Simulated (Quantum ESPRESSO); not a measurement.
A calculation with Quantum ESPRESSO 7.5 of TaRu (native input, structure typed inline):

Contents of pw.in:

```
&CONTROL
  calculation = 'scf'
  prefix = 'pwscf'
  outdir = './tmp'
  pseudo_dir = './pseudo'
  tprnfor = .true.
  tstress = .true.
  disk_io = 'low'
/
&SYSTEM
  ibrav = 0
  nat = 2
  ntyp = 2
  ecutwfc = 56
  ecutrho = 448
  nbnd = 22
  occupations = 'smearing'
  smearing = 'fd'
  degauss = 0.00367493
/
&ELECTRONS
  conv_thr = 4d-10
  electron_maxstep = 120
  mixing_beta = 0.5
/
ATOMIC_SPECIES
Ta   180.9479 ta_pbesol_v1.uspp.F.UPF
Ru   101.0700 ru_pbesol_v1.2.uspp.F.UPF
CELL_PARAMETERS angstrom
   3.1870000000    0.0000000000    0.0000000000
   0.0000000000    3.1870000000    0.0000000000
   0.0000000000    0.0000000000    3.1870000000
ATOMIC_POSITIONS crystal
Ta     0.5000000000    0.5000000000    0.5000000000
Ru     0.0000000000    0.0000000000    0.0000000000
K_POINTS automatic
8 8 8 0 0 0
```

Contents of pp_density.in:

```
&INPUTPP
  prefix = 'pwscf'
  outdir = './tmp'
  filplot = 'density.dat'
  plot_num = 0
/
&PLOT
  nfile = 1
  filepp(1) = 'density.dat'
  iflag = 3
  output_format = 6
  fileout = 'density.cube'
/
```

pp_potential.in

```
&INPUTPP
  prefix = 'pwscf'
  outdir = './tmp'
  filplot = 'potential.dat'
  plot_num = 11
/
&PLOT
  nfile = 1
  filepp(1) = 'potential.dat'
  iflag = 3
  output_format = 6
  fileout = 'potential.cube'
/
```

Potentials or basis: GBRV 1.5 PBEsol.

The run is started by

```bash
$ OMP_NUM_THREADS=1 mpirun -n 2 pw.x -nk 2 -in pw.in > pw.out
$ OMP_NUM_THREADS=1 mpirun -n 1 pp.x -in pp_density.in > pp_density.out
$ OMP_NUM_THREADS=1 mpirun -n 1 pp.x -in pp_potential.in > pp_potential.out
```

Write the same calculation in another form: ASE script, Cartesian positions.

As run:

run.py

```python
import numpy as np
from ase.calculators.espresso import Espresso, EspressoProfile
from ase.io import read

atoms = read('TaRu.xyz')

input_data = {
    'control': {'calculation': 'scf', 'prefix': 'pwscf', 'outdir': './tmp', 'tprnfor': True, 'tstress': True, 'disk_io': 'nowf'},
    'system': {'ecutwfc': 56.0, 'ecutrho': 448.0, 'nbnd': 22, 'occupations': 'smearing', 'smearing': 'fd', 'degauss': 0.00367493},
    'electrons': {'conv_thr': 4e-10, 'electron_maxstep': 120, 'mixing_beta': 0.5},
}
pseudopotentials = {'Ta': 'ta_pbesol_v1.uspp.F.UPF', 'Ru': 'ru_pbesol_v1.2.uspp.F.UPF'}
profile = EspressoProfile(command='mpirun -n 2 pw.x -nk 2', pseudo_dir='pseudo')
dft = Espresso(profile=profile, input_data=input_data, pseudopotentials=pseudopotentials, kpts=(8, 8, 8), koffset=(0, 0, 0))
atoms.calc = dft

print(f'energy {atoms.get_potential_energy():.8f} eV')
print('forces (eV/A)')
print(np.round(atoms.get_forces(), 6))
print('stress (eV/A^3, Voigt)')
print(np.round(atoms.get_stress(), 8))
print(f'Fermi level {dft.get_fermi_level():.4f} eV')
```

File TaRu.xyz:

```xyz
2
Lattice="3.1870000000 0.0000000000 0.0000000000 0.0000000000 3.1870000000 0.0000000000 0.0000000000 0.0000000000 3.1870000000" Properties=species:S:1:pos:R:3 pbc="T T T"
Ta     1.5935000000      1.5935000000      1.5935000000
Ru     0.0000000000      0.0000000000      0.0000000000
```

Potentials or basis: GBRV 1.5 PBEsol.

Launch:

```sh
$ OMP_NUM_THREADS=1 python run.py
```

Both were run:

|  | native input, structure typed inline | ASE script, Cartesian positions |
| --- | --- | --- |
| Pressure | -11.0 GPa | -11.0 GPa |
| Band gap on the k mesh | none (metal or under the smearing width) | none (metal or under the smearing width) |

Keys that steer only the numerical path or the files written may differ.

Time and hardware: of two timed runs behind this (PBEsol single point; inputs of 2 atoms), the shorter took 15 s of wall time and the longer 17 s, on 2 MPI ranks of Arm Neoverse V2. The hosts were shared, so the times are rough.
